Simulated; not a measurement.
Convergence of KScO$_{2}$ with the plane-wave cutoff

Level of theory: DFT PBEsol, scalar-relativistic, plane waves, PAW.

```cif
data_structure
_symmetry_space_group_name_H-M 'P 1'
_symmetry_Int_Tables_number 1
_cell_length_a 6.3847
_cell_length_b 6.3847
_cell_length_c 6.3847
_cell_angle_alpha 29.223
_cell_angle_beta 29.223
_cell_angle_gamma 29.223
_cell_volume 54.89
loop_
_atom_site_label
_atom_site_type_symbol
_atom_site_fract_x
_atom_site_fract_y
_atom_site_fract_z
_atom_site_occupancy
K1 K 0.00000 0.00000 0.00000 1
Sc1 Sc 0.50000 0.50000 0.50000 1
O1 O 0.77383 0.77383 0.77383 1
O2 O 0.22617 0.22617 0.22617 1
```

The Γ-centred k-mesh is 9×9×9, the occupation rule is Gaussian smearing, 0.02 eV and the spin treatment is unpolarised. The valence charge of the PAW sets is K 9, Sc 11, O 6.

The atoms stay fixed while the plane-wave cutoff is varied. ΔE is the energy extrapolated to zero smearing, less that of the reference run (500 eV). The cell isn't necessarily relaxed at this level. Pressure is positive in compression and holds a correction for the finite cutoff (Pulay stress).

(1) One run gave ΔE = 1047 meV/atom and P = -3.84 GPa. Which plane-wave cutoff did it use, of 250, 300, 350, 420?

Results:

(1) 250 eV. All runs:

```csv
cutoff (eV),ΔE (meV/atom),P (GPa),largest change of a force component (eV/Å),gap on mesh (eV),plane waves at Γ
250,1047,-3.84,0.248,3.523,477
300,247,-2.47,0.043,3.637,659
350,48.5,-2.55,0.007,3.648,793
420,2.91,-2.57,0.001,3.647,1071
500,0.00,-2.57,0.000,3.648,1385
```

Run times: 5 timed runs behind this (PBEsol single point; inputs of 4 atoms) needed 1.8 to 4 s of wall time each (median 2.2 s), on 2 threads (processor not recorded). The program was a development build.
